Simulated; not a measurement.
NaH with Ba replacing Na: gradients before and after relaxing the atoms

Start: a supercell of NaH (rock salt type, Fm-3m) built from a Materials Project structure (computed, not necessarily an observed phase), with all atoms left at the host's positions.

Space group Fm-3m (No. 225); a = 14.3185 Å.

```
site  Wyckoff  site symmetry       x       y       z
  Ba       4a           m-3m  0.0000  0.0000  0.0000
 Na2      48h           m.m2  0.1667  0.1667  0.0000
 Na5      32f            .3m  0.3333  0.1667  0.1667
Na15      24e           4m.m  0.5000  0.5000  0.3333
 H28      32f            .3m  0.1667  0.1667  0.1667
 H30      24e           4m.m  0.5000  0.5000  0.1667
 H32      48i           m.m2  0.5000  0.3333  0.3333
 H41       4b           m-3m  0.5000  0.5000  0.5000
```

One atom of each set is listed; the run and its k-mesh use a cell of 54 atoms with edges of 10.12, 10.12, 10.12 Å.

The numbers come from a DFT calculation (PBE, plane waves and PAW, scalar-relativistic, 420 eV cutoff, Γ-centred 3×3×3 k-points, Fermi–Dirac smearing 0.01 eV, cell charge +1).

The largest force at the start is 0.59 eV/Å. Relaxing the ions at fixed cell moves them by 0.148 Å at most (atom 30, H) and 0.082 Å rms.

| site | moved (Å) | first shell before | first shell after | V_zz before (10²¹ V/m²) | η before |
| --- | --- | --- | --- | --- | --- |
| Ba | 0.000 | 6 H at 2.39 Å | 6 H at 2.53 Å | 0.00 | – |
| Na2 | 0.125 | 6 H at 2.39 Å | 6 H at 2.30–2.48 Å | 0.40 | 0.32 |
| Na15 | 0.032 | 6 H at 2.39 Å | 6 H at 2.27–2.38 Å | 0.13 | 0.00 |
| H28 | 0.056 | 6 Na at 2.39 Å | 6 Na at 2.36–2.44 Å | <0.005 | – |
| H30 | 0.148 | 5 Na at 2.39 Å, 1 Ba at 2.39 Å | 5 Na at 2.27–2.48 Å, 1 Ba at 2.53 Å | 0.16 | 0.00 |

Question: What are V_zz and η after the relaxation?

Answer: 

```json
{"site": "Ba", "V_zz after": "0.00", "η after": "–", "change of V_zz": "0.00"}
{"site": "Na2", "V_zz after": "0.49", "η after": "0.11", "change of V_zz": "+0.09"}
{"site": "Na15", "V_zz after": "-0.23", "η after": "0.00", "change of V_zz": "-0.36"}
{"site": "H28", "V_zz after": "-0.022", "η after": "0.00", "change of V_zz": "-0.02"}
{"site": "H30", "V_zz after": "0.16", "η after": "0.00", "change of V_zz": "0.00"}
```

The largest change of V_zz is on Na15, from 0.13 to -0.23. On Na2 V_xx and V_yy change places (or their axes turn by over 50°), so the two values of η hide a larger change. V_zz changes sign on Na15 (same axis). Other sites with |V_zz| of 0.02 or less aren't listed.

The defect repeats with the cell of 54 atoms, so it feels its images: sites between two images don't show the values beside a lone defect, and zeros or small values of η there can come from the images' arrangement. A uniform background compensates the cell's charge. Without spin–orbit coupling (the program notes it for Ba) the gradients can shift by some per cent, and by up to a factor of two, as the program warns.
Before: The neighbours have not yet relaxed around the defect (largest force 0.59 eV/Å), so a real crystal will differ.
After: The relaxation keeps the site symmetry m-3m of the start, so the impurity can't leave its site; a start off the site could end lower.

Timing: of two timed runs behind this (inputs of 54 atoms), the shorter needed 77 s of wall time and the longer 2.7 min, on one thread of Arm Neoverse V2. Launch command: `dft run input.yaml --threads 1 --pin off --max-ram 3072MiB --backend cpu --events-out ev --progress --plain --runs-dir out`. The machines were shared with other jobs. The program was a development build.
